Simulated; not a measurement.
A plane-wave DFT run (scalar-relativistic PAW potentials unless the input names others): input and command.

```yaml
crystal:
  lattice:
    - [0.0, 4.9579936767, 0.0]
    - [4.2937484759, 2.4789968384, 0.0]
    - [0.0, 1.6526645589, -5.94588426]
  atoms:
    - { symbol: Co, position: [0.5, 0.0, 0.5] }
    - { symbol: Co, position: [0.8333333333, 0.3333333333, 0.5] }
    - { symbol: Co, position: [0.1666666667, 0.6666666667, 0.5] }
    - { symbol: Pd, position: [0.0, 1.0, 1.0] }
    - { symbol: Pd, position: [0.3333333333, 0.3333333333, 0.0] }
    - { symbol: Pd, position: [0.6666666667, 0.6666666667, 0.0] }
    - { symbol: O, position: [0.8871618745, 0.0, 0.3385143765] }
    - { symbol: O, position: [0.2204952078, 0.3333333333, 0.3385143765] }
    - { symbol: O, position: [0.5538285412, 0.6666666667, 0.3385143765] }
    - { symbol: O, position: [0.1128381255, 0.0, 0.6614856235] }
    - { symbol: O, position: [0.4461714588, 0.3333333333, 0.6614856235] }
    - { symbol: O, position: [0.7795047922, 0.6666666667, 0.6614856235] }
basis:
  ecutwfc: 420
kpoints:
  mp_grid: { grid: [8, 8, 6], kspacing: 0.3 }
hamiltonian:
  xc: pbe
scf:
  occupations: { method: gaussian, width: 0.1 }
  max_iter: 100
output:
  forces: true
  eigenvalues: true
  stress: true
```

```bash
dft run input.yaml --threads 2 --pin off --max-ram 5120MiB --backend cpu --events-out ev --progress --plain --runs-dir out
```

What is wrong with this input?

The program refuses it, because of a mesh typed together with a spacing (kpoints.mp_grid.kspacing: not typed → 0.3). Without that key it is accepted.

Abridged log:
```
Error: invalid value for `kpoints.mp_grid.kspacing`: mutually exclusive with `grid` — set one or the other
```